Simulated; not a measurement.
## Y2Ge2O7, one structure, two calculations

Cell: a computed structure from the Materials Project (it need not be an observed phase), taken as it stands.

Space group Fd-3m:1 (No. 227); a = 9.9202 Å.

| site | Wyckoff | site symmetry | x | y | z |
| --- | --- | --- | --- | --- | --- |
| Y | 16d | .-3m | 0.3750 | 0.1250 | 0.8750 |
| Ge | 16c | .-3m | 0.6250 | 0.6250 | 0.1250 |
| O9 | 48f | 2.mm | 0.7016 | 0.5000 | 0.0000 |
| O13 | 8b | -43m | 0.0000 | 0.0000 | 0.5000 |

One atom of each set is listed; the run and its k-mesh use a cell of 22 atoms with edges of 7.01, 7.01, 7.01 Å.

First run. The numbers come from a DFT calculation (PBE, plane waves and PAW, scalar-relativistic, 420 eV cutoff, Γ-centred 4×4×4 k-points, Fermi–Dirac smearing 0.02 eV).

| site | V_zz (10²¹ V/m²) | η |
| --- | --- | --- |
| Y | -12.79 | 0.00 |
| Ge | 1.49 | 0.00 |
| O9 | 7.12 | 0.88 |

Second run. The same atoms and settings, except that the functional is r2SCAN and the cutoff is 500 eV.

**Question.** What does the second run give?

**Answer.** 

| site | V_zz | η | change of V_zz |
| --- | --- | --- | --- |
| Y | -13.28 | 0.00 | -0.49 |
| Ge | 1.46 | 0.00 | -0.03 |
| O9 | 7.13 | 0.90 | +0.01 |

The largest change of V_zz is on Y, from -12.79 to -13.28. In per cent, |V_zz| changes by +4 on Y, -2 on Ge, 0 on O (all sites that start above 0.5). Sites without a gradient aren't listed.

Without spin–orbit coupling (the program notes it for Y) the gradients can shift by some per cent, and by up to a factor of two, as the program warns.
For the first run: At this cell the PBE pressure is 6 GPa, so with PBE the cell would grow if it were relaxed. The entry's cell may itself be off. The largest force is 0.3 eV/Å, so the atoms aren't at the calculated equilibrium and relaxing them would move these values.

Run times: of two timed runs behind this (inputs of 22 atoms), the shorter took 43 s of wall time and the longer 99 s, on one thread of Arm Neoverse N1. Launch command: `dft run input.yaml --threads 1 --pin off --max-ram 2560MiB --backend cpu --events-out ev --progress --plain --runs-dir out`. The hosts were shared, so the times are rough. The program was a development build.
